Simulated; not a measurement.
Crystal: Ba3In2Br2O5.

```
Ba In Br O
1.0
    -2.12730    2.12730   12.92760
     2.12730   -2.12730   12.92760
     2.12730    2.12730  -12.92760
Ba In Br O
3 2 2 5
Direct
  0.65520 0.65520 0.00000
  0.34480 0.34480 0.00000
  0.50000 0.50000 0.00000
  0.92060 0.92060 0.00000
  0.07940 0.07940 0.00000
  0.79520 0.79520 0.00000
  0.20480 0.20480 0.00000
  0.00000 0.00000 0.00000
  0.91040 0.41040 0.50000
  0.41040 0.91040 0.50000
  0.08960 0.58960 0.50000
  0.58960 0.08960 0.50000
```

```yaml
Program: an electronic-structure code
Task: single point
Functional: PBE
Potentials_or_basis: built-in PAW
Cutoff: "420 eV (not typed: the program's choice for these potentials)"
k_mesh: 9 × 9 × 9
Occupations: fermi-dirac, width 0.05 eV
Spin: no spin polarisation
```

On this cell: pressure 3.7 GPa; largest force 0.223 eV/Å; band gap on the k mesh 1.64 eV, indirect (least direct gap 2.21 eV).

The same run follows on a disturbed copy (atoms moved at random, drawn with an rms of 0.05 Å):

```
Ba In Br O
1.0
    -2.12730    2.12730   12.92760
     2.12730   -2.12730   12.92760
     2.12730    2.12730  -12.92760
Ba In Br O
3 2 2 5
Direct
  0.64947 0.66023 0.00142
  0.34103 0.34084 0.99423
  0.50357 0.50400 0.01024
  0.92600 0.91621 0.00138
  0.07020 0.07831 0.98887
  0.78436 0.80539 0.99720
  0.20400 0.22380 0.01299
  0.00691 0.99720 0.00931
  0.91227 0.40081 0.49105
  0.41201 0.91123 0.49950
  0.08654 0.59733 0.50222
  0.58965 0.10074 0.51187
```

Q: What does the disturbed cell give?

A: The energy moves by +11.4 meV/atom; pressure 3.8 GPa; largest force 2.115 eV/Å; band gap on the k mesh 1.37 eV, indirect (least direct gap 2.06 eV).

Forces on the atoms (eV/Å):
```
Ba   0.062 -0.008  0.171
Ba   0.112 -0.034  0.469
Ba  -0.093 -0.073 -0.234
In  -0.224 -0.333 -1.065
In   0.439  0.598 -0.716
Br  -0.148  0.139 -0.186
Br  -0.120 -0.023 -0.138
O   -0.034 -0.063  2.114
O    0.499 -0.038 -0.292
O   -0.113  0.298 -0.332
O   -0.323  0.028  0.066
O   -0.057 -0.490  0.142
```

Stress tensor (GPa, compression positive):
```
 3.92 -0.03 -0.18
-0.03  4.24 -0.19
-0.18 -0.19  3.38
```

Caveats: odd divisions of the mesh miss points on the zone boundary, where band edges often lie, so the gap on the mesh can be too wide; spin-orbit coupling is left out, which moves the levels of the heavy elements.

A k mesh can miss the band edges.

Time and hardware: of two timed runs behind this (PBE single point; inputs of 12 atoms), the shorter took 15 s of wall time and the longer 2 min, on 4 threads of Arm Neoverse V2. Launch command: `dft run input.yaml --threads 4 --pin off --max-ram 11264MiB --backend cpu --events-out ev --progress --plain --runs-dir out`. The hosts were shared, so the times are rough. The program was a development build.
